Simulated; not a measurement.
# Where the states of MgPd lie

```cif
data_structure
_symmetry_space_group_name_H-M 'Pm-3m'
_symmetry_Int_Tables_number 221
_cell_length_a 3.1600
_cell_length_b 3.1600
_cell_length_c 3.1600
_cell_angle_alpha 90.000
_cell_angle_beta 90.000
_cell_angle_gamma 90.000
_cell_volume 31.55
loop_
_atom_site_label
_atom_site_type_symbol
_atom_site_symmetry_multiplicity
_atom_site_Wyckoff_symbol
_atom_site_fract_x
_atom_site_fract_y
_atom_site_fract_z
_atom_site_occupancy
Mg1 Mg 1 a 0.00000 0.00000 0.00000 1
Pd1 Pd 1 b 0.50000 0.50000 0.50000 1
```

The runs use the primitive cell with vectors (3.160, 0.000, 0.000), (0.000, 3.160, 0.000), (0.000, 0.000, 3.160) Å, to which the k mesh refers.

The structure is cubic, space group Pm-3m (No. 221). Conventional cell: a = 3.160 Å, b = 3.160 Å, c = 3.160 Å, α = 90.00°, β = 90.00°, γ = 90.00°. Around Mg (site symmetry m-3m) lie 8 Pd at 2.74 Å. Pd (site symmetry m-3m) is surrounded by 8 Mg at 2.74 Å.

The cell is COD entry 1538006, as deposited and not checked against the literature; nothing was relaxed.

Spin polarisation is left out, and whether a magnetic state lies lower isn't shown here.

All numbers below come from DFT, PBEsol, all-electron LAPW, scalar-relativistic.

The runs use a Γ-centred 12×12×12 k mesh, Fermi–Dirac smearing of 0.03 eV, basis error target 1 meV/atom, no spin polarisation.

States per eV and cell, averaged over 0.6 eV, from -7.6 to 4.8 eV, with energies (bin centres) from the Fermi level; empty bins are left out. The partial columns, the largest 2 alone, are projections on Löwdin-orthogonalised atomic shells (those that the program's projection atoms carry: the occupied ones and, for some elements, an empty d or f shell; other empty shells have no column), summed over atoms of an element. Weights on diffuse s and p shells depend on that basis and aren't pure angular character.

| E (eV) | total | Pd 4d | Mg 3s |
| --- | --- | --- | --- |
| -7.4 | 0.07 | 0.00 | 0.06 |
| -6.8 | 0.18 | 0.00 | 0.16 |
| -6.2 | 0.27 | 0.02 | 0.23 |
| -5.6 | 0.39 | 0.06 | 0.29 |
| -5.0 | 0.78 | 0.32 | 0.36 |
| -4.4 | 1.68 | 1.25 | 0.36 |
| -3.8 | 4.06 | 3.71 | 0.14 |
| -3.2 | 2.86 | 2.72 | 0.03 |
| -2.6 | 5.06 | 4.84 | 0.12 |
| -2.0 | 2.82 | 2.49 | 0.21 |
| -1.4 | 0.85 | 0.54 | 0.20 |
| -0.8 | 0.37 | 0.09 | 0.13 |
| -0.2 | 0.60 | 0.13 | 0.07 |
| 0.4 | 0.79 | 0.14 | 0.06 |
| 1.0 | 0.64 | 0.07 | 0.05 |
| 1.6 | 0.56 | 0.05 | 0.04 |
| 2.2 | 0.48 | 0.03 | 0.02 |
| 2.8 | 0.41 | 0.02 | 0.01 |
| 3.4 | 0.43 | 0.01 | 0.01 |
| 4.0 | 0.53 | 0.01 | 0.03 |
| 4.6 | 0.69 | 0.02 | 0.04 |

Question: Which of the resolved shells contributes most within 0.3 eV of the Fermi level?

Answer: Pd 4d, with 22 % of all states there; Mg 3s follows with 8 %.

Question: Where is the centre of the filled Pd 4d states between -14 eV and the top of the filled states?

Answer: -3.02 eV from the Fermi level.

Time and hardware: the run behind this (2 atoms in its input) took 13 s (wall time) on one thread of Arm Neoverse V2, with a peak memory of 0.35 GiB. Launch command: `dft run input.yaml --threads 1 --pin off --max-ram 3072MiB --backend cpu --events-out ev --progress --plain --runs-dir out`. The host was shared, and the program was a development build.
